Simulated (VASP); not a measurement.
## TiSi: single point with PBE

The system is TiSi.

```
Ti Si
1.0
     3.79895    0.00000    0.00000
     0.00000    1.80670    2.13948
     0.00000   -1.80670    2.13948
Ti Si
1 1
Direct
  0.00000 0.04484 0.04484
  0.50000 0.55666 0.55666
```

The cell comes from a database or a generator and needn't be the stable form of this composition.

| Quantity | Value |
| --- | --- |
| Program | VASP 6.6.1 |
| Task | single point |
| Functional | PBE |
| Potentials or basis | VASP PAW PBE potentials, release 64 (Ti_sv_GW, Si_GW) |
| Cutoff | 450 eV |
| k mesh | 5 × 6 × 6 |
| Occupations | gaussian, width 0.02 eV |
| Spin | no spin polarisation |
| Further INCAR settings | ALGO = Normal; EDIFF = 1e-07; NBANDS = 15 |

The pressure is -0.3 GPa and the largest force is 0.045 eV/Å. The band gap on the k mesh is none (metal or under the smearing width).

Forces on the atoms (eV/Å):
```
Ti   0.000  0.000  0.045
Si   0.000  0.000 -0.045
```

Stress tensor (GPa, compression positive):
```
-0.81  0.00  0.00
 0.00  0.57  0.00
 0.00  0.00 -0.51
```

Levels at points of the mesh, in eV from the Fermi level:
```tsv
k point	band 5	band 6	band 7	band 8	band 9	band 10	band 11	band 12
(0.00, 0.00, 0.00)	-11.62	-2.27	-1.55	-0.97	1.74	2.47	2.94	5.18
(0.00, 0.50, 0.00)	-7.55	-6.22	-2.73	-0.77	1.84	2.41	4.31	4.90
(0.00, 0.50, 0.50)	-5.77	-3.76	-1.32	-1.19	-0.75	-0.15	3.00	3.19
```

Wall time 15 s on 1 thread of Intel(R) Xeon(R) Platinum 8259CL CPU @ 2.50GHz (Skylake/Cascade Lake), on a shared host, peak memory 0.15 GiB.

Caveat: the k mesh is coarse (spacing up to 0.38 Å⁻¹), so the values aren't converged; the cutoff is under 1.25 times the usual one of these potentials, so pressure, stress and relaxed cells hold a basis-set (Pulay) error.
